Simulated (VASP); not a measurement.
Write the native input for VASP 6.6.1 that does the following.

| Item | Value |
| --- | --- |
| Task | relaxation of cell and atoms |
| Functional | optB88-vdW |
| Potentials or basis | VASP PAW PBE potentials, release 64 (Sn_d, Sr_sv, O) |
| Cutoff | 600 eV |
| k mesh | 5 × 5 × 5 |
| Occupations | fermi-dirac, width 0.05 eV |
| Spin | no spin polarisation |
| Further INCAR settings | ALGO = Fast; EDIFF = 1e-07; IBRION = 2; EDIFFG = -0.01; NSW = 40; ISIF = 3 |

The structure of Sr3SnO lies in POSCAR:

```
Sr3SnO
1.0
    5.1200000000      0.0000000000      0.0000000000
    0.0000000000      5.1200000000      0.0000000000
    0.0000000000      0.0000000000      5.1200000000
Sn Sr O
1 3 1
Direct
    0.0000000000      0.0000000000      0.0000000000
    0.5000000000      0.5000000000      0.0000000000
    0.5000000000      0.0000000000      0.5000000000
    0.0000000000      0.5000000000      0.5000000000
    0.5000000000      0.5000000000      0.5000000000
```

The input as run:

INCAR

```
SYSTEM = Sr3SnO
  PREC = Accurate
  ENCUT = 600
  EDIFF = 1E-7
  ISMEAR = -1
  SIGMA = 0.05
  LREAL = .FALSE.
  LASPH = .TRUE.
  NELM = 60
  ALGO = Fast
  ISIF = 3
  LWAVE = .FALSE.
  LCHARG = .FALSE.
  GGA = BO
  LUSE_VDW = .TRUE.
  AGGAC = 0.0
  PARAM1 = 0.1833333333
  PARAM2 = 0.22
  IBRION = 2
  NSW = 40
  EDIFFG = -0.01
```

KPOINTS

```
Automatic mesh
0
G
  5 5 5
  0 0 0
```

Potentials or basis: VASP PAW PBE potentials, release 64 (Sn_d, Sr_sv, O).

Command:

```sh
$ cat potpaw_PBE.64/Sn_d/POTCAR potpaw_PBE.64/Sr_sv/POTCAR potpaw_PBE.64/O/POTCAR > POTCAR
$ mpirun -np 1 vasp_std > vasp.out
```

It gave:

| Property | Result |
| --- | --- |
| Relaxed volume | 27.11 Å³/atom |
| Relaxed cell | a = 5.137 Å, b = 5.137 Å, c = 5.137 Å, α = 90.00°, β = 90.00°, γ = 90.00° |
| Space group after relaxing (to 0.05 Å) | Pm-3m (No. 221) |
| Energy gained by relaxing | 0.5 meV/atom |
| Ionic steps | 3 |
| Pressure after relaxing | 0.0 GPa |
| Band gap on the k mesh | none (metal or under the smearing width) |

Caveat: the PAW data sets were made with another functional, which shifts forces and pressure a little.

Run time: 24 min on 1 thread of Intel(R) Xeon(R) Platinum 8488C (Sapphire Rapids), with other jobs on the host, peak memory 0.67 GiB.
